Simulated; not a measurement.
**Property card for GeS**

Theory: DFT PBE+D3(BJ), scalar-relativistic, plane waves, PAW.

Plane waves to 420 eV, a k mesh through Γ of 10×10×10 on the computed 4-atom cell and Gaussian smearing (0.02 eV); no spin polarisation.

The structure is relaxed at this level of theory with its symmetry kept. This form isn't the usual stable structure of the compound.

```
CELL_PARAMETERS angstrom
1.91590 -5.30763 0.00000
1.91590 5.30763 0.00000
0.00000 0.00000 3.81993
ATOMIC_POSITIONS crystal
Ge 0.86912 0.13088 0.25000
Ge 0.13088 0.86912 0.75000
S 0.64450 0.35550 0.25000
S 0.35550 0.64450 0.75000
```

```
Space group                                                                                                                                 : Cmcm (No. 63)
Volume per atom                                                                                                                             : 19.42 Å³
Kohn–Sham band gap                                                                                                                          : 0.23 eV, indirect from (0.500, 0.500, 0.333) to (0.466, 0.466, 0.000) (the valley at Y lies within 0.03 eV, so the order isn't resolved)
Löwdin character of the top 1 eV of the valence band                                                                                        : S 3p 61 %, Ge 4s 21 %, Ge 4p 15 %
Löwdin character of the lowest 1 eV of the conduction band                                                                                  : Ge 4p 71 %, S 3p 9 %, S 3s 9 %, unprojected 4 %
Electron masses at the edge by Cartesian direction of the standard setting (m_e; degenerate bands sorted by energy; no spin-orbit coupling) : x: 2.6; y: 0.084; z: 1.1
Hole masses at the edge by Cartesian direction of the standard setting (m_e; degenerate bands sorted by energy; no spin-orbit coupling)     : x: 0.095; y: 0.33; z: 0.088
Electronic dielectric constant xx, yy, zz of the standard setting (independent particles)                                                   : 28.4, 15.4, 30.2
Bader charges (e)                                                                                                                           : Ge (2 in the cell) 0.86, S (2 in the cell) -0.86
```

Cost: 12 of the runs behind this (inputs of 4 atoms) took 13 s to 7.5 min of wall time each (median 86 s), on 1 to 4 threads of Arm Neoverse V1 or Arm Neoverse V2. For example: PBE+D3(BJ) cell relaxation, 42 s on 4 threads; PBE+D3(BJ) fixed-volume relaxation (7 runs), 71 to 90 s each on one thread; PBE+D3(BJ) single point, 94 s on one thread. Launch command of the longest: `dft run input.yaml --threads 1 --pin off --max-ram 2560MiB --backend cpu --events-out ev --progress --plain --runs-dir out`. Each time covers all that its run computed. The hosts were shared with other jobs. The program was a development build.
